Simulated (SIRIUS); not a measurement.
Wanted: the native input for a SIRIUS 7.10.0 run.

* Task: single point
* Functional: RPBE
* Potentials or basis: PseudoDojo 0.4.1 PBE standard (scalar relativistic)
* Cutoff: 1152 eV
* Density cutoff: 4606 eV
* k mesh: 5 × 5 × 5
* Occupations: fermi-dirac, width 0.05 eV
* Spin: no spin polarisation
* Libxc names: ["XC_GGA_X_RPBE", "XC_GGA_C_PBE"]
* Energy tol: 1e-08 Ha
* Density tol: 1e-06
* Mixer: anderson
* Mixing beta: 0.7
* Max scf: 100
* Radial cutoff for the potentials' integrals: 6.5 bohr

The system is Ti3AlC.

```
Ti Al C
1.0
     4.16994    0.00000    0.00000
     0.00000    4.16994    0.00000
     0.00000    0.00000    4.16994
Ti Al C
3 1 1
Direct
  0.00000 0.50000 0.50000
  0.50000 0.00000 0.50000
  0.50000 0.50000 0.00000
  0.00000 0.00000 0.00000
  0.50000 0.50000 0.50000
```

The cell comes from a database or a generator and needn't be the stable form of this composition.

These files were run (other wordings do the same):

sirius.json

```json
{
  "control": {
    "processing_unit": "cpu",
    "verbosity": 2,
    "num_bands_to_print": 31,
    "print_forces": true,
    "print_stress": true
  },
  "parameters": {
    "electronic_structure_method": "pseudopotential",
    "xc_functionals": ["XC_GGA_X_RPBE", "XC_GGA_C_PBE"],
    "gk_cutoff": 9.2,
    "pw_cutoff": 18.4,
    "ngridk": [5, 5, 5],
    "shiftk": [0, 0, 0],
    "smearing": "fermi_dirac",
    "smearing_width": 0.0018374661,
    "num_bands": 31,
    "num_mag_dims": 0,
    "num_dft_iter": 100,
    "energy_tol": 1e-08,
    "density_tol": 1e-06
  },
  "iterative_solver": {
    "type": "davidson",
    "min_tolerance": 1e-09,
    "tolerance_scale": [0.1, 0.25]
  },
  "mixer": {
    "type": "anderson",
    "beta": 0.7,
    "max_history": 8
  },
  "settings": {
    "tol_ne": 1e-10,
    "pseudo_grid_cutoff": 6.5
  },
  "unit_cell": {
    "lattice_vectors": [
      [7.880039510553, 0.0, 0.0],
      [0.0, 7.880039510553, 0.0],
      [0.0, 0.0, 7.880039510553]
    ],
    "atom_coordinate_units": "lattice",
    "atom_types": ["Ti", "Al", "C"],
    "atom_files": {
      "Al": "Al.json",
      "Ti": "Ti.json",
      "C": "C.json"
    },
    "atoms": {
      "Ti": [
        [0.0, 0.5, 0.5],
        [0.5, 0.0, 0.5],
        [0.5, 0.5, 0.0]
      ],
      "Al": [
        [0.0, 0.0, 0.0]
      ],
      "C": [
        [0.5, 0.5, 0.5]
      ]
    }
  }
}
```

Potentials or basis: PseudoDojo 0.4.1 PBE standard (scalar relativistic).

Run with:

```bash
$ upf_to_json Al.upf
$ upf_to_json Ti.upf
$ upf_to_json C.upf
$ OMP_NUM_THREADS=1 sirius.scf --input=sirius.json --output=out.json --task=0
```

It gave:

The pressure is 3.5 GPa and the band gap on the k mesh is none (metal or under the smearing width).

Caveat: the potentials were made for another functional, which shifts forces and pressure.

Wall time 67 s on 1 thread of Arm Neoverse V2, with other jobs on the host, peak memory 0.38 GiB.
